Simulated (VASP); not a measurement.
# Co2N (Pnnm) in VASP: notebook

The runs below take Co2N through single point, with PBE+U.

All numbers are computed with VASP 6.6.1; they aren't measurements. Logs are shortened: lines on timing, memory, paths and dates and some standing lists are left out, and cuts for length are marked.

## 1. The structure

Symmetry: Pnnm, No. 58, orthorhombic system. The conventional cell has a = 4.344 Å, b = 4.606 Å, c = 2.854 Å, α = 90.00°, β = 90.00°, γ = 90.00°. Around Co (site symmetry m) lie 3 N at 1.88 to 1.94 Å. N (site symmetry 2/m) has 6 Co at 1.88 to 1.94 Å as nearest neighbours.

## 2. Single point, PBE+U, collinear spin, typed start

Input file INCAR:

```
ALGO = Normal
EDIFF = 1E-6
ENCUT = 520
GGA = PE
ISIF = 2
ISMEAR = -1
ISPIN = 2
LASPH = True
LCHARG = True
LDAU = True
LDAUJ = 0 0
LDAUL = 2 -1
LDAUPRINT = 1
LDAUTYPE = 2
LDAUU = 3.32 0
LELF = True
LMAXMIX = 4
LORBIT = 11
LREAL = False
LVHAR = True
LWAVE = False
MAGMOM = 3 3 3 3 0 0
NBANDS = 36
NELM = 150
PREC = Accurate
SIGMA = 0.05
```

Input file KPOINTS:

```
k-points
0
Gamma
  5 5 8
```

Input file POSCAR:

```
Co2N
1.0
    4.3443000000      0.0000000000      0.0000000000
    0.0000000000      4.6056000000      0.0000000000
    0.0000000000      0.0000000000      2.8535000000
Co N
4 2
Direct
    0.7390000000      0.6750000000      0.0000000000
    0.2390000000      0.8250000000      0.5000000000
    0.2610000000      0.3250000000      0.0000000000
    0.7610000000      0.1750000000      0.5000000000
    0.0000000000      0.0000000000      0.0000000000
    0.5000000000      0.5000000000      0.5000000000
```

Potentials or basis: VASP PAW PBE potentials, release 64 (Co, N).

The run is started by

```
cat potpaw_PBE.64/Co/POTCAR potpaw_PBE.64/N/POTCAR > POTCAR
mpirun -np 1 vasp_std > vasp.out
```

OUTCAR:

```text
EDIFF = 1E-6
   ENCUT = 520
   GGA = PE
   ISIF = 2
   ISMEAR = -1
   ISPIN = 2
   LASPH = True
   LORBIT = 11
   LREAL = False
   NELM = 150
   PREC = Accurate

 ion  position               nearest neighbor table
   1  0.739  0.675  0.000-   5 1.88   6 1.94   6 1.94   3 2.63   2 2.69   2 2.69   2 2.69   2 2.69
                             4 2.71   4 2.71   4 2.71   4 2.71   3 2.78
   2  0.239  0.825  0.500-   6 1.88   5 1.94   5 1.94   4 2.63   1 2.69   1 2.69   1 2.69   1 2.69
                             3 2.71   3 2.71   3 2.71   3 2.71   4 2.78
   3  0.261  0.325  0.000-   5 1.88   6 1.94   6 1.94   1 2.63   4 2.69   4 2.69   4 2.69   4 2.69
                             2 2.71   2 2.71   2 2.71   2 2.71   1 2.78
   4  0.761  0.175  0.500-   6 1.88   5 1.94   5 1.94   2 2.63   3 2.69   3 2.69   3 2.69   3 2.69
                             1 2.71   1 2.71   1 2.71   1 2.71   2 2.78
   5  0.000  0.000  0.000-   1 1.88   3 1.88   2 1.94   4 1.94   2 1.94   4 1.94
   6  0.500  0.500  0.500-   2 1.88   4 1.88   3 1.94   1 1.94   1 1.94   3 1.94

  LATTYP: Found a simple orthorhombic cell.
 ALAT       =     2.8535000000
 B/A-ratio  =     1.5224461188
 C/A-ratio  =     1.6140178728

  Lattice vectors:

 A1 = (   0.0000000000,   0.0000000000,   2.8535000000)
 A2 = (   4.3443000000,   0.0000000000,   0.0000000000)
 A3 = (   0.0000000000,   4.6056000000,   0.0000000000)

Analysis of symmetry for initial positions (statically):
=====================================================================
 Subroutine PRICEL returns:
 Original cell was already a primitive cell.

 Routine SETGRP: Setting up the symmetry group for a
 simple orthorhombic supercell.

 Subroutine GETGRP returns: Found  8 space group operations
 (whereof  4 operations were pure point group operations)
 out of a pool of  8 trial point group operations.

The static configuration has the point symmetry C_2h.
 The point group associated with its full space group is D_2h.

Analysis of symmetry for dynamics (positions and initial velocities):
=====================================================================
 Subroutine PRICEL returns:
 Original cell was already a primitive cell.

 Routine SETGRP: Setting up the symmetry group for a
 simple orthorhombic supercell.

 Subroutine GETGRP returns: Found  8 space group operations
 (whereof  4 operations were pure point group operations)
 out of a pool of  8 trial point group operations.

The dynamic configuration has the point symmetry C_2h.
 The point group associated with its full space group is D_2h.

Analysis of structural, dynamic, and magnetic symmetry:
=====================================================================
 Subroutine PRICEL returns:
 Original cell was already a primitive cell.

 Routine SETGRP: Setting up the symmetry group for a
 simple orthorhombic supercell.

 Subroutine GETGRP returns: Found  8 space group operations
 (whereof  4 operations were pure point group operations)
 out of a pool of  8 trial point group operations.

The overall configuration has the point symmetry C_2h.
 The point group associated with its full space group is D_2h.

 Subroutine INISYM returns: Found  8 space group operations
 (whereof  4 operations are pure point group operations),
 and found     1 'primitive' translations

----------------------------------------------------------------------------------------

                                     Primitive cell

  volume of cell :      57.0931

  direct lattice vectors                    reciprocal lattice vectors
     4.344300000  0.000000000  0.000000000     0.230186681  0.000000000  0.000000000
     0.000000000  4.605600000  0.000000000     0.000000000  0.217126976  0.000000000
[... 101 lines left out ...]
   POTIM  = 0.5000    time-step for ionic-motion
   TEBEG  =    0.0;   TEEND  =   0.0 temperature during run
   PSTRESS=    0.0 pullay stress
   NELECT =      46.0000    total number of electrons
   NUPDOWN=      -1.0000    fix difference up-down
   EMIN   =  10.00;   EMAX   =-10.00  energy-range for DOS
   EFERMI =   0.00;   METHOD = LEGACY
   ISMEAR =    -1;   SIGMA  =   0.05  broadening in eV -4-tet -1-fermi 0-gaus
   EFERMI_NEDOS =   21; number of points for ismear=-14 and -15
   IALGO  =     38    algorithm
   IMIX   =      4    mixing-type and parameters
     AMIX     =   0.40;   BMIX     =  1.00
     AMIX_MAG =   1.60;   BMIX_MAG =  1.00
  volume/ion in A,a.u.               =       9.52        64.21
  Fermi-wavevector in a.u.,A,eV,Ry     =   1.523349  2.878713 31.573582  2.320593
  Thomas-Fermi vector in A             =   2.631805
   LORBIT       =     11    0 simple, 1 ext, 2 COOP (PROOUT), +10 PAW based schemes
 LDA+U is selected, type is set to LDAUTYPE =  2
   angular momentum for each species LDAUL =     2   -1
   U (eV)           for each species LDAUU =   3.3  0.0
   J (eV)           for each species LDAUJ =   0.0  0.0
   GGA     = PE    functional components
   LHFCALC =     F    Hartree Fock is set to
   AEXX    =    0.0000 exact exchange contribution
   IVDW    =     0    specifies the selected vdW correction
   LEPSILON=     F    determine dielectric tensor
   LRPA    =     F    only Hartree local field effects (RPA)
 spin polarized calculation
  energy-cutoff  :      520.00
  volume of cell :       57.09
 maximum number of plane-waves:      1559
   NGX = 17   NGY = 17   NGZ = 11

 number of electron      45.9999990 magnetization      10.4032865

atom =   1  type =  1  l = 2

 onsite density matrix

spin component  1
[... 116 lines left out ...]
  o =  0.1401  v =  0.0000  0.0000  0.0000  0.0000  0.0000 -0.1470  0.0000  0.4228 -0.0000 -0.8942      0.0000  0.0000  0.0000  0.0000  0.0000  0.0000  0.0000  0.0000  0.0000  0.0000
  o =  0.3332  v =  0.0000  0.0000  0.0000  0.0000  0.0000 -0.2184  0.0000 -0.8956 -0.0000 -0.3876      0.0000  0.0000  0.0000  0.0000  0.0000  0.0000  0.0000  0.0000  0.0000  0.0000
  o =  0.5277  v =  0.0000  0.0000  0.0000  0.0000  0.0000 -0.0000 -0.8320 -0.0000  0.5548 -0.0000      0.0000  0.0000  0.0000  0.0000  0.0000  0.0000  0.0000  0.0000  0.0000  0.0000
  o =  0.7980  v =  0.0000  0.0000  0.0000  0.0000  0.0000  0.9647  0.0000 -0.1383  0.0000 -0.2239      0.0000  0.0000  0.0000  0.0000  0.0000  0.0000  0.0000  0.0000  0.0000  0.0000
  o =  0.8510  v =  0.0000  0.0000  0.0000  0.0000  0.0000  0.0000 -0.5548 -0.0000 -0.8320 -0.0000      0.0000  0.0000  0.0000  0.0000  0.0000  0.0000  0.0000  0.0000  0.0000  0.0000
  o =  0.9198  v =  0.9303 -0.0000 -0.3665  0.0000 -0.0156  0.0000  0.0000  0.0000  0.0000  0.0000      0.0000  0.0000  0.0000  0.0000  0.0000  0.0000  0.0000  0.0000  0.0000  0.0000
  o =  0.9422  v = -0.0000 -0.3218  0.0000  0.9468 -0.0000  0.0000  0.0000  0.0000  0.0000  0.0000      0.0000  0.0000  0.0000  0.0000  0.0000  0.0000  0.0000  0.0000  0.0000  0.0000
  o =  0.9551  v =  0.0000  0.9468  0.0000  0.3218  0.0000  0.0000  0.0000  0.0000  0.0000  0.0000      0.0000  0.0000  0.0000  0.0000  0.0000  0.0000  0.0000  0.0000  0.0000  0.0000
  o =  0.9702  v =  0.0002 -0.0000 -0.0423 -0.0000  0.9991  0.0000  0.0000  0.0000  0.0000  0.0000      0.0000  0.0000  0.0000  0.0000  0.0000  0.0000  0.0000  0.0000  0.0000  0.0000
  o =  0.9827  v =  0.3668 -0.0000  0.9295 -0.0000  0.0392  0.0000  0.0000  0.0000  0.0000  0.0000      0.0000  0.0000  0.0000  0.0000  0.0000  0.0000  0.0000  0.0000  0.0000  0.0000

 number of electron      45.9999990 magnetization       8.9869882

 Free energy of the ion-electron system (eV)
  ---------------------------------------------------
  ext. energy  EPLUGINS =         0.00000000
  ---------------------------------------------------
  free energy    TOTEN  =       -33.20413502 eV

  energy without entropy =      -33.17380675  energy(sigma->0) =      -33.18897088

 E-fermi :  10.0390     XC(G=0): -13.0447

 val. band max:       10.0341818593   @ k =   0.2000   0.2000   0.0000
 cond. band min:      10.0416885145   @ k =   0.0000   0.2000   0.0000
 fundamental gap:      0.0075066552
 Fermi energy:        10.0389948568

 spin component 1

 k-point     1 :       0.0000    0.0000    0.0000
  band No.  band energies     occupation
      1      -7.5881      1.00000
      2      -6.0771      1.00000
      3       1.2858      1.00000
      4       1.6427      1.00000
      5       2.2305      1.00000
      6       2.7067      1.00000
[... 1817 lines left out ...]
     34      19.4396      0.00000
     35      20.9467      0.00000

 [... further k-points ...]

 [bands above 35 left out]

------------------------ aborting loop because EDIFF is reached ----------------------------------------

  FORCE on cell =-STRESS in cart. coord.  units (eV):
  Direction    XX          YY          ZZ          XY          YZ          ZX
  --------------------------------------------------------------------------------------
  -------------------------------------------------------------------------------------
  Total        9.1597232     10.8876357      7.6618549      0.0000000      0.0000000      0.0000000
  in kB      257.0449227    305.5345025    215.0109618      0.0000000      0.0000000      0.0000000
  external PRESSURE =     259.1967957 kB  Pullay stress =       0.0000000 kB

 VOLUME and BASIS-vectors are now :
 -----------------------------------------------------------------------------
  energy-cutoff  :      520.00
  volume of cell :       57.09
      direct lattice vectors                 reciprocal lattice vectors
     4.344300000  0.000000000  0.000000000     0.230186681  0.000000000  0.000000000
     0.000000000  4.605600000  0.000000000     0.000000000  0.217126976  0.000000000
     0.000000000  0.000000000  2.853500000     0.000000000  0.000000000  0.350446820

 POSITION                                       TOTAL-FORCE (eV/Angst)
 -----------------------------------------------------------------------------------
      3.21044      3.10878      0.00000         0.068250     -0.095984      0.000000
      1.03829      3.79962      1.42675         0.068250      0.095984      0.000000
      1.13386      1.49682      0.00000        -0.068250      0.095984      0.000000
      3.30601      0.80598      1.42675        -0.068250     -0.095984      0.000000
      0.00000      0.00000      0.00000         0.000000     -0.000000      0.000000
      2.17215      2.30280      1.42675         0.000000     -0.000000      0.000000
 -----------------------------------------------------------------------------------
    total drift:                                0.000000      0.000000      0.000000

  FREE ENERGIE OF THE ION-ELECTRON SYSTEM (eV)
  ---------------------------------------------------
  free  energy   TOTEN  =       -33.2041350206 eV

  energy  without entropy=      -33.1738067461  energy(sigma->0) =      -33.18897088

 total charge

# of ion       s       p       d       tot
------------------------------------------
    1        0.425   0.579   7.388   8.392
    2        0.425   0.579   7.388   8.392
    3        0.425   0.579   7.388   8.392
    4        0.425   0.579   7.388   8.392
    5        1.236   2.535   0.000   3.771
    6        1.236   2.535   0.000   3.771
--------------------------------------------------
tot          4.173   7.386  29.553  41.112

 magnetization (x)

# of ion       s       p       d       tot
------------------------------------------
    1        0.024   0.014   2.115   2.153
    2        0.024   0.014   2.115   2.153
    3        0.024   0.014   2.115   2.153
    4        0.024   0.014   2.115   2.153
    5        0.022   0.212   0.000   0.235
    6        0.022   0.212   0.000   0.235
--------------------------------------------------
tot          0.143   0.480   8.459   9.082
```

It took 8.2 min on 1 thread of Intel Xeon Platinum 8488C (Sapphire Rapids), shared host; peak memory 0.27 GiB.

Results:

| Quantity | Value |
| --- | --- |
| Free energy | -33.2041 eV |
| Pressure | 25.9 GPa |
| Largest force | 0.118 eV/Å |
| Band gap on the k mesh | none (metal or under the smearing width) |
| Net moment | 8.99 μB per cell |
| Site moments | Co +2.15; N +0.23 μB |
| Valence electrons inside the program's atomic spheres | Co 8.39; N 3.77 |

Forces on the atoms (eV/Å):
```
Co   0.068 -0.096  0.000
Co   0.068  0.096  0.000
Co  -0.068  0.096  0.000
Co  -0.068 -0.096  0.000
N    0.000  0.000  0.000
N    0.000  0.000  0.000
```

Eigenvalues of the final occupation matrices:
```csv
site,spin,trace,eigenvalues
site 1 d,1,4.77,0.92 0.94 0.96 0.97 0.98
site 1 d,2,2.65,0.14 0.33 0.53 0.80 0.85
site 2 d,1,4.77,0.92 0.94 0.96 0.97 0.98
site 2 d,2,2.65,0.14 0.33 0.53 0.80 0.85
site 3 d,1,4.77,0.92 0.94 0.96 0.97 0.98
site 3 d,2,2.65,0.14 0.33 0.53 0.80 0.85
site 4 d,1,4.77,0.92 0.94 0.96 0.97 0.98
site 4 d,2,2.65,0.14 0.33 0.53 0.80 0.85
```

The state reached can hang on the start; a lower one may exist.

(Continued in part 2 of 2.)
